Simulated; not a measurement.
MgPd (Pm-3m), two-dimensional strain map

Method: DFT r2SCAN, scalar-relativistic, plane waves, PAW. Settings: plane waves to 500 eV, k-mesh 16×16×16 (Γ-centred), Gaussian smearing 0.15 eV. No spin polarisation. Energies are free energies at this smearing, counted from the undisturbed cell; pressure is positive in compression.

The undisturbed cell (as given, not relaxed at this level; it stands at -0.5 GPa, and it needn't be the usual structure):

```
Mg Pd
1.0
     3.16000    0.00000    0.00000
     0.00000    3.16000    0.00000
     0.00000    0.00000    3.16000
Mg Pd
1 1
Direct
  0.00000 0.00000 0.00000
  0.50000 0.50000 0.50000
```

The cell is strained by p along both x and y and by q along z, fractional coordinates fixed. Points are written (p, q).

Energy above the undisturbed cell in meV/atom (a dash: not computed):

```
 p \ q  -0.050  -0.025  0.000  0.025  0.050
-0.050       ?    84.4      ?   28.1   12.2
-0.025    51.4    26.7   10.5    1.8    0.0
 0.000    11.5     2.0    0.0      ?   13.8
 0.025     2.2       ?   14.2   29.6   49.3
 0.050    19.2    29.6   48.9   73.5  102.0
```

Q: Fill in the withheld energies.

A: (-0.050, -0.050): 126.9; (-0.050, 0.000): 51.7; (0.000, 0.025): 4.1; (0.025, -0.025): 4.3.

Timing: 25 of the runs behind this (r2SCAN single point; inputs of 2 atoms) needed 7.1 to 39 s of wall time each (median 23 s), on one thread of Arm Neoverse V2 or virtual AMD Turin (Zen 5). Launch command: `dft run input.yaml --threads 1 --pin off --max-ram 2560MiB --backend cpu --events-out ev --progress --plain --runs-dir out`. The hosts were shared with other jobs. The program was a development build.
